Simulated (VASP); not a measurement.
# BaZrO3 (Pm-3m) in VASP: a series of runs

One crystal, BaZrO3, is run at these levels: PBEsol; tasks: relaxation of cell and atoms.

Program: VASP 6.6.1. These are calculated values, not measurements. Logs are shortened: lines on timing, memory, paths and dates and some standing lists are left out, and cuts for length are marked.

### Step 1. The structure

The structure is cubic, space group Pm-3m (No. 221). The conventional cell has a = 4.191 Å, b = 4.191 Å, c = 4.191 Å, α = 90.00°, β = 90.00°, γ = 90.00°. Ba (site symmetry m-3m) is surrounded by 12 O at 2.96 Å. Around Zr (site symmetry m-3m) lie 6 O at 2.10 Å. Around O (site symmetry 4/mmm) lie 2 Zr at 2.10 Å.

### Step 2. Relaxation of cell and atoms, PBEsol

The input, INCAR:

```
  PREC = Accurate
  ENCUT = 600
  EDIFF = 1E-6
  ISMEAR = 0
  SIGMA = 0.03
  LREAL = F
  LASPH = T
  NELM = 80
  ALGO = Normal
  ISIF = 3
  LWAVE = F
  LCHARG = F
  GGA = PS
  IBRION = 2
  NSW = 90
  EDIFFG = -0.01
```

The input, KPOINTS:

```
regular mesh
0
Gamma
  6 6 6
```

The input, POSCAR:

```
BaZrO3
1.0
    4.1913400000      0.0000000000      0.0000000000
    0.0000000000      4.1913400000      0.0000000000
    0.0000000000      0.0000000000      4.1913400000
Ba Zr O
1 1 3
Direct
    0.0000000000      0.0000000000      0.0000000000
    0.5000000000      0.5000000000      0.5000000000
    0.0000000000      0.5000000000      0.5000000000
    0.5000000000      0.0000000000      0.5000000000
    0.5000000000      0.5000000000      0.0000000000
```

Potentials or basis: VASP PAW PBE potentials, release 64 (Ba_sv, Zr_sv, O).

Command:

```
cat potpaw_PBE.64/Ba_sv/POTCAR potpaw_PBE.64/Zr_sv/POTCAR potpaw_PBE.64/O/POTCAR > POTCAR
mpirun -np 1 vasp_std > vasp.out
```

OUTCAR:

```text
PREC = Accurate
   ENCUT = 600
   EDIFF = 1E-6
   ISMEAR = 0
   LREAL = F
   LASPH = T
   NELM = 80
   ISIF = 3
   GGA = PS
   IBRION = 2
   NSW = 90
   EDIFFG = -0.01

 ion  position               nearest neighbor table
   1  0.000  0.000  0.000-   3 2.96   4 2.96   5 2.96   3 2.96   4 2.96   3 2.96   5 2.96   3 2.96
                             4 2.96   5 2.96   4 2.96   5 2.96   2 3.63   2 3.63   2 3.63   2 3.63
   2  0.500  0.500  0.500-   3 2.10   4 2.10   5 2.10   5 2.10   4 2.10   3 2.10   1 3.63   1 3.63
                             1 3.63   1 3.63   1 3.63   1 3.63   1 3.63   1 3.63
   3  0.000  0.500  0.500-   2 2.10   2 2.10   1 2.96   1 2.96   1 2.96   1 2.96
   4  0.500  0.000  0.500-   2 2.10   2 2.10   1 2.96   1 2.96   1 2.96   1 2.96
   5  0.500  0.500  0.000-   2 2.10   2 2.10   1 2.96   1 2.96   1 2.96   1 2.96

  LATTYP: Found a simple cubic cell.
 ALAT       =     4.1913400000

  Lattice vectors:

 A1 = (   4.1913400000,   0.0000000000,   0.0000000000)
 A2 = (   0.0000000000,   4.1913400000,   0.0000000000)
 A3 = (   0.0000000000,   0.0000000000,   4.1913400000)

Analysis of symmetry for initial positions (statically):
=====================================================================
 Subroutine PRICEL returns:
 Original cell was already a primitive cell.

 Routine SETGRP: Setting up the symmetry group for a
 simple cubic supercell.

 Subroutine GETGRP returns: Found 48 space group operations
 (whereof 48 operations were pure point group operations)
 out of a pool of 48 trial point group operations.

The static configuration has the point symmetry O_h .

Analysis of symmetry for dynamics (positions and initial velocities):
=====================================================================
 Subroutine PRICEL returns:
 Original cell was already a primitive cell.

 Routine SETGRP: Setting up the symmetry group for a
 simple cubic supercell.

 Subroutine GETGRP returns: Found 48 space group operations
 (whereof 48 operations were pure point group operations)
 out of a pool of 48 trial point group operations.

The dynamic configuration has the point symmetry O_h .

 Subroutine INISYM returns: Found 48 space group operations
 (whereof 48 operations are pure point group operations),
 and found     1 'primitive' translations

----------------------------------------------------------------------------------------

                                     Primitive cell

  volume of cell :      73.6307

  direct lattice vectors                    reciprocal lattice vectors
     4.191340000  0.000000000  0.000000000     0.238587182  0.000000000  0.000000000
     0.000000000  4.191340000  0.000000000     0.000000000  0.238587182  0.000000000
     0.000000000  0.000000000  4.191340000     0.000000000  0.000000000  0.238587182

  length of vectors
     4.191340000  4.191340000  4.191340000     0.238587182  0.238587182  0.238587182

  position of ions in fractional coordinates (direct lattice)
     0.000000000  0.000000000  0.000000000
     0.500000000  0.500000000  0.500000000
     0.000000000  0.500000000  0.500000000
     0.500000000  0.000000000  0.500000000
     0.500000000  0.500000000  0.000000000

  ion indices of the primitive-cell ions
   primitive index   ion index
                 1           1
                 2           2
                 3           3
                 4           4
                 5           5

----------------------------------------------------------------------------------------

 KPOINTS: regular mesh

Automatic generation of k-mesh.
 Grid dimensions read from file:
 generate k-points for:    6    6    6

 Generating k-lattice:

  Cartesian coordinates                     Fractional coordinates (reciprocal lattice)
     0.039764530  0.000000000  0.000000000     0.166666667  0.000000000  0.000000000
     0.000000000  0.039764530  0.000000000     0.000000000  0.166666667  0.000000000
     0.000000000  0.000000000  0.039764530     0.000000000  0.000000000  0.166666667

  Length of vectors
     0.039764530  0.039764530  0.039764530

  Shift w.r.t. Gamma in fractional coordinates (k-lattice)
     0.000000000  0.000000000  0.000000000

 Subroutine IBZKPT returns following result:
 ===========================================

 Found     20 irreducible k-points:

 Following reciprocal coordinates:
            Coordinates               Weight
  0.000000  0.000000  0.000000      1.000000
  0.166667  0.000000  0.000000      6.000000
  0.333333  0.000000  0.000000      6.000000
  0.500000  0.000000  0.000000      3.000000
  0.166667  0.166667  0.000000     12.000000
  0.333333  0.166667  0.000000     24.000000
[... 12 lines left out ...]
  0.500000  0.500000  0.333333      6.000000
  0.500000  0.500000  0.500000      1.000000
   k-points           NKPTS =     20   k-points in BZ     NKDIM =     20   number of bands    NBANDS=     24
   number of dos      NEDOS =    301   number of ions     NIONS =      5
   total plane-waves  NPLWV =  46656
   dimension x,y,z NGX =    36 NGY =   36 NGZ =   36
   dimension x,y,z NGXF=    72 NGYF=   72 NGZF=   72
   ions per type =               1   1   3
   NGX,Y,Z   is equivalent  to a cutoff of  14.28, 14.28, 14.28 a.u.
   NGXF,Y,Z  is equivalent  to a cutoff of  28.56, 28.56, 28.56 a.u.
 SYSTEM =  unknown system
   PREC   = accura    normal or accurate (medium, high low for compatibility)
   ISTART =      0    job   : 0-new  1-cont  2-samecut
   ICHARG =      2    charge: 1-file 2-atom 10-const
   ISPIN  =      1    spin polarized calculation?
   LNONCOLLINEAR =      F non collinear calculations
   LSORBIT =      F    spin-orbit coupling
   LASPH  =      T    aspherical Exc in radial PAW
   ENCUT  =  600.0 eV  44.10 Ry    6.64 a.u.   8.37  8.37  8.37*2*pi/ulx,y,z
   NELM   =     80;   NELMIN=  2; NELMDL= -5     # of ELM steps
   EDIFF  = 0.1E-05   stopping-criterion for ELM
   LREAL  =      F    real-space projection
   EDIFFG = -.1E-01   stopping-criterion for IOM
   NSW    =     90    number of steps for IOM
   IBRION =      2    ionic relax: 0-MD 1-quasi-New 2-CG
   NFREE  =      1    steps in history (QN), initial steepest desc. (CG)
   ISIF   =      3    stress and relaxation
   ISYM   =      2    0-nonsym 1-usesym 2-fastsym
   POTIM  = 0.5000    time-step for ionic-motion
   TEBEG  =    0.0;   TEEND  =   0.0 temperature during run
   PSTRESS=    0.0 pullay stress
   NELECT =      40.0000    total number of electrons
   NUPDOWN=      -1.0000    fix difference up-down
   EMIN   =  10.00;   EMAX   =-10.00  energy-range for DOS
   EFERMI =   0.00;   METHOD = LEGACY
   ISMEAR =     0;   SIGMA  =   0.03  broadening in eV -4-tet -1-fermi 0-gaus
   EFERMI_NEDOS =   21; number of points for ismear=-14 and -15
   IALGO  =     38    algorithm
   IMIX   =      4    mixing-type and parameters
     AMIX     =   0.40;   BMIX     =  1.00
     AMIX_MAG =   1.60;   BMIX_MAG =  1.00
  volume/ion in A,a.u.               =      14.73        99.38
  Fermi-wavevector in a.u.,A,eV,Ry     =   1.335802  2.524299 24.277770  1.784366
  Thomas-Fermi vector in A             =   2.464478
   LORBIT       =      0    0 simple, 1 ext, 2 COOP (PROOUT), +10 PAW based schemes
   GGA     = PS    functional components
   LHFCALC =     F    Hartree Fock is set to
   AEXX    =    0.0000 exact exchange contribution
   IVDW    =     0    specifies the selected vdW correction
   LEPSILON=     F    determine dielectric tensor
   LRPA    =     F    only Hartree local field effects (RPA)
 conjugate gradient relaxation of ions
 non-spin polarized calculation
 Gauss-broadening in eV      SIGMA  =   0.03
  energy-cutoff  :      600.00
  volume of cell :       73.63
 maximum number of plane-waves:      2517
 NGX is ok and might be reduce to    36
   NGX = 17   NGY = 17   NGZ = 17

--------------------------------------- Ionic step        1  -------------------------------------------

 number of electron      40.0000010 magnetization

 Free energy of the ion-electron system (eV)
  ---------------------------------------------------
  ext. energy  EPLUGINS =         0.00000000
  ---------------------------------------------------
  free energy    TOTEN  =       -43.62947994 eV

  energy without entropy =      -43.62947994  energy(sigma->0) =      -43.62947994

------------------------ aborting loop because EDIFF is reached ----------------------------------------

  FORCE on cell =-STRESS in cart. coord.  units (eV):
  Direction    XX          YY          ZZ          XY          YZ          ZX
  --------------------------------------------------------------------------------------
  -------------------------------------------------------------------------------------
  Total       -0.1060226     -0.1060226     -0.1060226     -0.0000000     -0.0000000     -0.0000000
  in kB       -2.3070140     -2.3070140     -2.3070140     -0.0000000     -0.0000000     -0.0000000
  external PRESSURE =      -2.3070140 kB  Pullay stress =       0.0000000 kB
[... 63 lines left out ...]
  energy  without entropy=      -43.6294495823  energy(sigma->0) =      -43.62944958

--------------------------------------- Ionic step        3  -------------------------------------------

 number of electron      40.0000009 magnetization

 Free energy of the ion-electron system (eV)
  ---------------------------------------------------
  ext. energy  EPLUGINS =         0.00000000
  ---------------------------------------------------
  free energy    TOTEN  =       -43.62955371 eV

  energy without entropy =      -43.62955371  energy(sigma->0) =      -43.62955371

 E-fermi :   3.8931     XC(G=0): -11.0286

 val. band max:        3.6430939659   @ k =   0.5000   0.5000   0.5000
 cond. band min:       6.7535834161   @ k =   0.0000   0.0000   0.0000
 fundamental gap:      3.1104894503
 Fermi energy:         3.8930560097

 k-point     1 :       0.0000    0.0000    0.0000
  band No.  band energies     occupation
      1     -43.2235      2.00000
      2     -21.5921      2.00000
      3     -21.4357      2.00000
      4     -21.4357      2.00000
      5     -21.4357      2.00000
      6     -12.6485      2.00000
[... 561 lines left out ...]
  FREE ENERGIE OF THE ION-ELECTRON SYSTEM (eV)
  ---------------------------------------------------
  free  energy   TOTEN  =       -43.6295537061 eV

  energy  without entropy=      -43.6295537061  energy(sigma->0) =      -43.62955371

 reached required accuracy - stopping structural energy minimisation
```

Run time: 1.7 min. Hardware: 1 thread of Intel Xeon Platinum 8259CL at 2.50GHz (Skylake/Cascade Lake), shared host; peak memory 0.24 GiB.

Results:

| Item | Value |
| --- | --- |
| Free energy | -43.6296 eV |
| Relaxed volume | 14.71 Å³/atom |
| Relaxed cell | a = 4.189 Å, b = 4.189 Å, c = 4.189 Å, α = 90.00°, β = 90.00°, γ = 90.00° |
| Space group after relaxing (to 0.05 Å) | Pm-3m (No. 221) |
| Energy gained by relaxing | 0.0 meV/atom |
| Ionic steps | 3 |
| Pressure after relaxing | 0.0 GPa |
| Band gap on the k mesh | 3.11 eV, indirect (least direct gap 3.33 eV) |

Final structure:
```yaml
crystal:
  lattice:
    - [4.18937, 0.00000, 0.00000]
    - [0.00000, 4.18937, 0.00000]
    - [0.00000, 0.00000, 4.18937]
  atoms:
    - { symbol: Ba, position: [0.00000, 0.00000, 0.00000] }
    - { symbol: Zr, position: [0.50000, 0.50000, 0.50000] }
    - { symbol: O, position: [0.00000, 0.50000, 0.50000] }
    - { symbol: O, position: [0.50000, 0.00000, 0.50000] }
    - { symbol: O, position: [0.50000, 0.50000, 0.00000] }
```

Caveat: the PAW data sets were made with another functional, which shifts forces and pressure a little; spin-orbit coupling is left out, which moves the levels of the heavy elements. PBEsol gaps usually lie below the measured ones, often by a third to a half.

### Step 3. Relaxation of cell and atoms, PBEsol

INCAR, as its differences from that of step 2:

```diff
@@ -2,3 +2,3 @@
   ENCUT = 600
-  EDIFF = 1E-6
+  EDIFF = 1E-7
   ISMEAR = 0
@@ -15,2 +15,2 @@
   NSW = 90
-  EDIFFG = -0.01
+  EDIFFG = -0.005
```

KPOINTS is that of step 2.

The input, POSCAR:

```
BaZrO3                                  
1.0
    4.1893664087     -0.0000000000     -0.0000000000
   -0.0000000000      4.1893664087      0.0000000000
    0.0000000000     -0.0000000000      4.1893664087
  Ba              Zr              O             
     1     1     3
Direct
     0.0000000000000000    0.0000000000000000    0.0000000000000000
     0.5000000000000000    0.5000000000000000    0.5000000000000000
     0.0000000000000000    0.5000000000000000    0.5000000000000000
     0.5000000000000000    0.0000000000000000    0.5000000000000000
     0.5000000000000000    0.5000000000000000    0.0000000000000000
```

Potentials or basis: VASP PAW PBE potentials, release 64 (Ba_sv, Zr_sv, O).

Command:

```
cat potpaw_PBE.64/Ba_sv/POTCAR potpaw_PBE.64/Zr_sv/POTCAR potpaw_PBE.64/O/POTCAR > POTCAR
mpirun -np 1 vasp_std > vasp.out
```

Run time: 48 s. Hardware: 1 thread of Intel Xeon Platinum 8259CL at 2.50GHz (Skylake/Cascade Lake), shared host; peak memory 0.23 GiB.

Results (log left out):

```
Free energy             : -43.6293 eV
Pressure after relaxing : 0.0 GPa
Band gap on the k mesh  : 3.11 eV, indirect (least direct gap 3.33 eV)
```

Final structure:
```
Ba Zr O
1.0
     4.18937    0.00000    0.00000
     0.00000    4.18937    0.00000
     0.00000    0.00000    4.18937
Ba Zr O
1 1 3
Direct
  0.00000 0.00000 0.00000
  0.50000 0.50000 0.50000
  0.00000 0.50000 0.50000
  0.50000 0.00000 0.50000
  0.50000 0.50000 0.00000
```

Levels at points of the mesh, in eV from the valence-band top:
| k point | band 17 | band 18 | band 19 | band 20 | band 21 | band 22 | band 23 | band 24 |
| --- | --- | --- | --- | --- | --- | --- | --- | --- |
| (0.00, 0.00, 0.00) | -1.00 | -0.22 | -0.22 | -0.22 | 3.11 | 3.11 | 3.11 | 4.55 |
| (0.50, 0.00, 0.00) | -1.76 | -1.72 | -0.45 | -0.45 | 3.57 | 5.70 | 5.70 | 6.37 |
| (0.50, 0.50, 0.00) | -0.94 | -0.94 | -0.79 | -0.08 | 5.66 | 5.66 | 6.43 | 6.46 |
| (0.50, 0.50, 0.50) | -2.56 | 0.00 | 0.00 | 0.00 | 5.91 | 5.91 | 5.91 | 7.01 |

Caveat: the relaxation stopped at its first step, so nothing moved; the PAW data sets were made with another functional, which shifts forces and pressure a little; spin-orbit coupling is left out, which moves the levels of the heavy elements. A k mesh can miss the band edges.

### Step 4. Relaxation of cell and atoms, PBEsol

INCAR, as its differences from that of step 3:

```diff
@@ -2,3 +2,3 @@
   ENCUT = 600
-  EDIFF = 1E-7
+  EDIFF = 1E-6
   ISMEAR = 0
@@ -15,2 +15,3 @@
   NSW = 90
-  EDIFFG = -0.005
+  EDIFFG = -0.01
+  KPAR = 4
```

KPOINTS is that of step 3.

The input, POSCAR:

```
BaZrO3
1.0
    4.1913400000      0.0000000000      0.0000000000
    0.0000000000      4.1913400000      0.0000000000
    0.0000000000      0.0000000000      4.1913400000
Ba Zr O
1 1 3
Direct
    0.0000000000      0.0000000000      0.0000000000
    0.5000000000      0.5000000000      0.5000000000
    0.0000000000      0.5000000000      0.5000000000
    0.5000000000      0.0000000000      0.5000000000
    0.5000000000      0.5000000000      0.0000000000
```

Command:

```
cat potpaw_PBE.64/Ba_sv/POTCAR potpaw_PBE.64/Zr_sv/POTCAR potpaw_PBE.64/O/POTCAR > POTCAR
mpirun -np 4 vasp_std > vasp.out
```

It took 15 s on 4 MPI ranks of Intel Xeon 6975P-C (Granite Rapids), shared host; peak memory 0.24 GiB.

The run converged. Its results:

- Free energy: -43.6296 eV
- Relaxed volume: 14.71 Å³/atom
- Relaxed cell: a = 4.189 Å, b = 4.189 Å, c = 4.189 Å, α = 90.00°, β = 90.00°, γ = 90.00°
- Space group after relaxing (to 0.05 Å): Pm-3m (No. 221)
- Energy gained by relaxing: 0.0 meV/atom
- Ionic steps: 3
- Pressure after relaxing: 0.0 GPa
- Band gap on the k mesh: 3.11 eV, indirect (least direct gap 3.33 eV)

Final structure:
```cif
data_structure
_symmetry_space_group_name_H-M 'P 1'
_symmetry_Int_Tables_number 1
_cell_length_a 4.1894
_cell_length_b 4.1894
_cell_length_c 4.1894
_cell_angle_alpha 90.000
_cell_angle_beta 90.000
_cell_angle_gamma 90.000
_cell_volume 73.53
loop_
_atom_site_label
_atom_site_type_symbol
_atom_site_fract_x
_atom_site_fract_y
_atom_site_fract_z
_atom_site_occupancy
Ba1 Ba 0.00000 0.00000 0.00000 1
Zr1 Zr 0.50000 0.50000 0.50000 1
O1 O 0.00000 0.50000 0.50000 1
O2 O 0.50000 0.00000 0.50000 1
O3 O 0.50000 0.50000 0.00000 1
```

Levels at points of the mesh, in eV from the valence-band top:
```
           k point  band 18  band 19  band 20  band 21  band 22  band 23
(0.00, 0.00, 0.00)    -0.22    -0.22    -0.22     3.11     3.11     3.11
(0.50, 0.00, 0.00)    -1.72    -0.45    -0.45     3.57     5.70     5.70
(0.50, 0.50, 0.00)    -0.94    -0.79    -0.08     5.66     5.66     6.43
(0.50, 0.50, 0.50)     0.00     0.00     0.00     5.91     5.91     5.91
```

Caveat: the PAW data sets were made with another functional, which shifts forces and pressure a little; spin-orbit coupling is left out, which moves the levels of the heavy elements. A k mesh can miss the band edges.
